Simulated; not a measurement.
**HBr: a listed cell, distorted in several ways**

A set of self-consistent runs on HBr under further strains and shifts, swapped elements, distortions that keep the symmetry, other functionals, to map its energy surface near the listed cell.

Program: an electronic-structure code. Level of theory: DFT PBE, scalar-relativistic, plane waves, PAW. These are calculated values, not measurements.

1 further run of the same task is left out (set aside as unsound or not needed).

## (1) The starting structure

It takes space group Cmc2_1 (No. 36, orthorhombic). Conventional cell: a = 6.120 Å, b = 5.440 Å, c = 5.614 Å, α = 90.00°, β = 90.00°, γ = 90.00°. Around H (site symmetry m) lie 1 Br at 1.38 Å. Br (site symmetry m) has 1 H at 1.38 Å as nearest neighbours.

Structure file:

```xyz
4
Lattice="3.0600 -2.7200 0.0000 3.0600 2.7200 0.0000 0.0000 0.0000 5.6140" Properties=species:S:1:pos:R:3 pbc="T T T"
H     3.0600   -2.3120    4.6091
H     3.0600    2.3120    1.8021
Br    3.0600   -1.3600    0.0000
Br    3.0600    1.3600    2.8070
```

The structure comes from the Crystallography Open Database.

## (2) Another functional, on a distorted cell: PBEsol

Against the listed cell: strain xx, yy, zz, yz, xz, xy = +1.9, +0.5, -4.8, +0.0, +0.0, +0.0 %; atoms moved by 0.10 Å root mean square, at most 0.10 Å.

File input.yaml:

```yaml
crystal:
  lattice:
    - [3.1193028, -2.73428, 0.0]
    - [3.1193028, 2.73428, 0.0]
    - [0.0, 0.0, 5.34632448]
  atoms:
    - { symbol: H, position: [0.9121698476, 0.0878301524, 0.8083099396] }
    - { symbol: H, position: [0.0878301524, 0.9121698476, 0.3083099396] }
    - { symbol: Br, position: [0.762969228, 0.237030772, 0.0126900604] }
    - { symbol: Br, position: [0.237030772, 0.762969228, 0.5126900604] }
basis:
  ecutwfc: 420
kpoints:
  mp_grid: { grid: [6, 6, 4] }
hamiltonian:
  xc: pbesol
scf:
  occupations: { method: gaussian, width: 0.02 }
output:
  forces: true
  stress: true
  eigenvalues: true
```

Launch:

```console
dft run input.yaml --threads 1 --pin off --max-ram 1331MiB --backend cpu --events-out ev --progress --plain --runs-dir out
```

Standard output (excerpt; [...] marks lines left out):

```text
Warning: RAYON_NUM_THREADS=1 ignored (pool sized by the plan → 1); use --threads N
[...]
Pseudopotentials: kind: paw
Pseudopotential: H, paw, valence charge 1, recommended cutoff 420 eV (normal), H.paw
Pseudopotential: Br, paw, valence charge 7, recommended cutoff 420 eV (normal), Br.paw
Functional definition: PBEsol
[...]
Crystal: 4 atoms, lattice volume = 91.198 Å³
Basis set: ecut = 420 eV, 1787 PW (Γ), exchange–correlation on 60×60×72 points (8 copies of the dense FFT grid, shifted against one another)
Bands: 12, of which v1, the nominal top of the filled ones, is band 8 counted from 1 (7 counted from 0)
Symmetry: 4 space group operations
Space group: Cmc21 (ITA 36), of the structure as read, at distance tolerance 4.5e-5 Å
k-points: 39 of 144 (time reversal used)
[...]
SCF iter   1: F=—  HF=-5504.950145 eV  |F-HF|=—  |Δ(HF+E_count)|=         —  Δρ=3.14e-3  dr2=5.35e-3  ethr=1.77e-3  ⟨swp⟩=7.5  Hψ=3578  notcnv=0
[...]
SCF iter   6: F=-5504.950155 eV  HF=-5504.950155 eV  |F-HF|=3.64e-10  |Δ(HF+E_count)|=   2.56e-8  Δρ=1.64e-6  dr2=2.71e-9  ethr=4.99e-10  ⟨swp⟩=3.7  Hψ=2116  notcnv=0
[...]
SCF converged after 6 iterations
Free energy (F): -5504.950155 eV
[...]
E sigma→0 (E₀):  -5504.950155 eV
Fermi energy:    1.900618 eV
[...]
--- Forces (eV/Å), atoms counted from 1 ---
  atom   1  H      0.00000000    -1.54617014    -1.97274815
  atom   2  H      0.00000000     1.54617014    -1.97274815
  atom   3  Br     0.00000000     1.61881048     1.97274386
  atom   4  Br     0.00000000    -1.61881048     1.97274386
[...]
--- Stress (GPa, compression-positive) ---
        0.210761       0.000000       0.000000
        0.000000       4.731242       0.000000
        0.000000       0.000000       8.139604
  P = ⅓ Tr σ = 4.3605 GPa (43.605 kbar)
--- Band table (eV; the first three rows and the last of 39) ---
  k-point 0: bands = ["-14.9547", "-14.2515", "-5.6279", "-4.5596", "-1.1236", "-1.0851", "-0.9147", "-0.5315", "4.3327", "5.2996", "6.9233", "7.4873"]
[...]
```

Wall time 5.5 s (1 thread of an Arm CPU, shared host); peak memory 0.33 GiB.

## (3) A distortion that keeps the symmetry

What differs from the listed cell: strain xx, yy, zz, yz, xz, xy = -0.5, -1.0, -2.3, +0.0, +0.0, +0.0 %; atoms moved by 0.25 Å root mean square, at most 0.27 Å.

File input.yaml:

```yaml
crystal:
  lattice:
    - [3.0446694, -2.6918208, 0.0]
    - [3.0446694, 2.6918208, 0.0]
    - [0.0, 0.0, 5.48667448]
  atoms:
    - { symbol: H, position: [0.9513179796, 0.0486820204, 0.7805571851] }
    - { symbol: H, position: [0.0486820204, 0.9513179796, 0.2805571851] }
    - { symbol: Br, position: [0.7431154049, 0.2568845951, 0.0404428149] }
    - { symbol: Br, position: [0.2568845951, 0.7431154049, 0.5404428149] }
basis:
  ecutwfc: 420
kpoints:
  mp_grid: { grid: [6, 6, 4] }
hamiltonian:
  xc: pbe
scf:
  occupations: { method: gaussian, width: 0.02 }
output:
  forces: true
  stress: true
  eigenvalues: true
```

Launch:

```console
dft run input.yaml --threads 1 --pin off --max-ram 1331MiB --backend cpu --events-out ev --progress --plain --runs-dir out
```

Standard output (excerpt; [...] marks lines left out):

```text
Warning: RAYON_NUM_THREADS=1 ignored (pool sized by the plan → 1); use --threads N
[...]
[... 3 set-up lines as earlier in the session ...]
Functional definition: PBE
[...]
Crystal: 4 atoms, lattice volume = 89.934 Å³
Basis set: ecut = 420 eV, 1761 PW (Γ), exchange–correlation on 60×60×80 points (8 copies of the dense FFT grid, shifted against one another)
Bands: 12, of which v1, the nominal top of the filled ones, is band 8 counted from 1 (7 counted from 0)
[... 2 set-up lines as earlier in the session ...]
k-points: 39 of 144 (time reversal used)
[...]
SCF iter   1: F=—  HF=-5598.107841 eV  |F-HF|=—  |Δ(HF+E_count)|=         —  Δρ=1.44e-3  dr2=1.73e-3  ethr=1.77e-3  ⟨swp⟩=7.8  Hψ=3236  notcnv=0
[...]
SCF iter   7: F=-5598.110248 eV  HF=-5598.110248 eV  |F-HF|=7.68e-9  |Δ(HF+E_count)|=   1.16e-9  Δρ=4.02e-6  dr2=1.22e-8  ethr=6.25e-10  ⟨swp⟩=4.9  Hψ=1755  notcnv=0
[...]
SCF converged after 7 iterations
Free energy (F): -5598.110248 eV
[...]
E sigma→0 (E₀):  -5598.110248 eV
Fermi energy:    1.480855 eV
[...]
--- Forces (eV/Å), atoms counted from 1 ---
  atom   1  H      0.00000000     0.48511214     1.13804211
  atom   2  H      0.00000000    -0.48511214     1.13804211
  atom   3  Br     0.00000000    -2.02937880    -1.13802966
  atom   4  Br     0.00000000     2.02937880    -1.13802966
[...]
--- Stress (GPa, compression-positive) ---
        1.326483       0.000000       0.000000
        0.000000      -8.407736       0.000000
        0.000000       0.000000     -10.156204
  P = ⅓ Tr σ = -5.7458 GPa (-57.458 kbar)
--- Band table (eV; the first three rows and the last of 39) ---
  k-point 0: bands = ["-14.0455", "-13.3253", "-4.4991", "-3.3870", "-0.7074", "-0.7056", "-0.5640", "-0.1380", "3.1134", "3.6173", "6.6438", "7.7587"]
[...]
```

Wall time 5.4 s (1 thread of an Arm CPU, shared host); peak memory 0.33 GiB.

## (4) A distortion that keeps the symmetry

What differs from the listed cell: strain xx, yy, zz, yz, xz, xy = +2.6, +3.4, +4.5, +0.0, +0.0, +0.0 %; atoms moved by 0.25 Å root mean square, at most 0.28 Å.

File input.yaml:

```yaml
crystal:
  lattice:
    - [3.140325, -2.813704, 0.0]
    - [3.140325, 2.813704, 0.0]
    - [0.0, 0.0, 5.8685949]
  atoms:
    - { symbol: H, position: [0.973020659, 0.026979341, 0.8376965968] }
    - { symbol: H, position: [0.026979341, 0.973020659, 0.3376965968] }
    - { symbol: Br, position: [0.7863883565, 0.2136116435, -0.0166965968] }
    - { symbol: Br, position: [0.2136116435, 0.7863883565, 0.4833034032] }
basis:
  ecutwfc: 420
kpoints:
  mp_grid: { grid: [6, 6, 4] }
hamiltonian:
  xc: pbe
scf:
  occupations: { method: gaussian, width: 0.02 }
output:
  forces: true
  stress: true
  eigenvalues: true
```

Launch:

```console
dft run input.yaml --threads 1 --pin off --max-ram 1331MiB --backend cpu --events-out ev --progress --plain --runs-dir out
```

Standard output (excerpt; [...] marks lines left out):

```text
Warning: RAYON_NUM_THREADS=1 ignored (pool sized by the plan → 1); use --threads N
[...]
[... 4 set-up lines as earlier in the session ...]
[...]
Crystal: 4 atoms, lattice volume = 103.709 Å³
Basis set: ecut = 420 eV, 2005 PW (Γ), exchange–correlation on 60×60×80 points (8 copies of the dense FFT grid, shifted against one another)
Bands: 12, of which v1, the nominal top of the filled ones, is band 8 counted from 1 (7 counted from 0)
[... 1 set-up line as earlier in the session ...]
Space group: Cmc21 (ITA 36), of the structure as read, at distance tolerance 4.7e-5 Å
k-points: 39 of 144 (time reversal used)
[...]
SCF iter   1: F=—  HF=-5598.817863 eV  |F-HF|=—  |Δ(HF+E_count)|=         —  Δρ=1.03e-3  dr2=4.60e-4  ethr=1.77e-3  ⟨swp⟩=7.2  Hψ=3620  notcnv=0
[...]
SCF iter   6: F=-5598.819266 eV  HF=-5598.819266 eV  |F-HF|=1.24e-9  |Δ(HF+E_count)|=   1.06e-8  Δρ=1.40e-6  dr2=1.22e-9  ethr=6.25e-10  ⟨swp⟩=7.0  Hψ=2486  notcnv=0
[...]
SCF converged after 6 iterations
Free energy (F): -5598.819266 eV
[...]
E sigma→0 (E₀):  -5598.819266 eV
Fermi energy:    1.093964 eV
[...]
--- Forces (eV/Å), atoms counted from 1 ---
  atom   1  H      0.00000000    -1.99325015    -1.68135926
  atom   2  H      0.00000000     1.99325015    -1.68135926
  atom   3  Br     0.00000000     2.18044669     1.68135593
  atom   4  Br     0.00000000    -2.18044669     1.68135593
[...]
--- Stress (GPa, compression-positive) ---
        0.480169       0.000000       0.000000
        0.000000       7.406210       0.000000
        0.000000       0.000000       5.242170
  P = ⅓ Tr σ = 4.3762 GPa (43.762 kbar)
--- Band table (eV; the first three rows and the last of 39) ---
  k-point 0: bands = ["-15.5613", "-15.0695", "-6.1454", "-5.3880", "-2.1784", "-1.7041", "-1.5790", "-1.4092", "3.5971", "5.3257", "6.1744", "7.1595"]
[...]
```

It took 6.3 s on 1 thread of an Arm CPU, shared host; peak memory 0.34 GiB.

## (5) A change within the space group

Against the listed cell: strain xx, yy, zz, yz, xz, xy = +0.7, +0.6, -2.3, +0.0, +0.0, +0.0 %; atoms moved by 0.03 Å root mean square, at most 0.03 Å.

File input.yaml:

```yaml
crystal:
  lattice:
    - [3.0822156, -2.7356672, 0.0]
    - [3.0822156, 2.7356672, 0.0]
    - [0.0, 0.0, 5.48212714]
  atoms:
    - { symbol: H, position: [0.9209739618, 0.0790260382, 0.8247077613] }
    - { symbol: H, position: [0.0790260382, 0.9209739618, 0.3247077613] }
    - { symbol: Br, position: [0.7460842637, 0.2539157363, -0.0037077613] }
    - { symbol: Br, position: [0.2539157363, 0.7460842637, 0.4962922387] }
basis:
  ecutwfc: 420
kpoints:
  mp_grid: { grid: [6, 6, 4] }
hamiltonian:
  xc: pbe
scf:
  occupations: { method: gaussian, width: 0.02 }
output:
  forces: true
  stress: true
  eigenvalues: true
```

Launch:

```console
dft run input.yaml --threads 1 --pin off --max-ram 1331MiB --backend cpu --events-out ev --progress --plain --runs-dir out
```

Standard output (excerpt; [...] marks lines left out):

```text
Warning: RAYON_NUM_THREADS=1 ignored (pool sized by the plan → 1); use --threads N
[...]
[... 4 set-up lines as earlier in the session ...]
[...]
Crystal: 4 atoms, lattice volume = 92.450 Å³
Basis set: ecut = 420 eV, 1813 PW (Γ), exchange–correlation on 60×60×80 points (8 copies of the dense FFT grid, shifted against one another)
Bands: 12, of which v1, the nominal top of the filled ones, is band 8 counted from 1 (7 counted from 0)
[... 2 set-up lines as earlier in the session ...]
k-points: 39 of 144 (time reversal used)
[...]
SCF iter   1: F=—  HF=-5598.744009 eV  |F-HF|=—  |Δ(HF+E_count)|=         —  Δρ=1.10e-3  dr2=5.06e-4  ethr=1.77e-3  ⟨swp⟩=7.6  Hψ=3627  notcnv=0
[...]
SCF iter   6: F=-5598.744798 eV  HF=-5598.744798 eV  |F-HF|=1.19e-9  |Δ(HF+E_count)|=   1.82e-8  Δρ=1.27e-6  dr2=8.36e-10  ethr=6.91e-11  ⟨swp⟩=2.9  Hψ=1883  notcnv=0
[...]
SCF converged after 6 iterations
Free energy (F): -5598.744798 eV
[...]
E sigma→0 (E₀):  -5598.744798 eV
Fermi energy:    1.941096 eV
[...]
--- Forces (eV/Å), atoms counted from 1 ---
  atom   1  H      0.00000000    -2.16681081    -2.13250952
  atom   2  H      0.00000000     2.16681081    -2.13250952
  atom   3  Br     0.00000000     2.18492751     2.13250726
  atom   4  Br     0.00000000    -2.18492751     2.13250726
[...]
--- Stress (GPa, compression-positive) ---
        1.059176       0.000000       0.000000
        0.000000       8.080810       0.000000
        0.000000       0.000000       7.967403
  P = ⅓ Tr σ = 5.7025 GPa (57.025 kbar)
--- Band table (eV; the first three rows and the last of 39) ---
  k-point 0: bands = ["-14.9636", "-14.4075", "-5.4261", "-4.8314", "-1.2313", "-1.0827", "-0.9455", "-0.5286", "4.4108", "5.9963", "6.4491", "7.5800"]
[...]
```

Wall time 6 s (1 thread of an Arm CPU, shared host); peak memory 0.33 GiB.

(Part 1 of 2 ends here.)
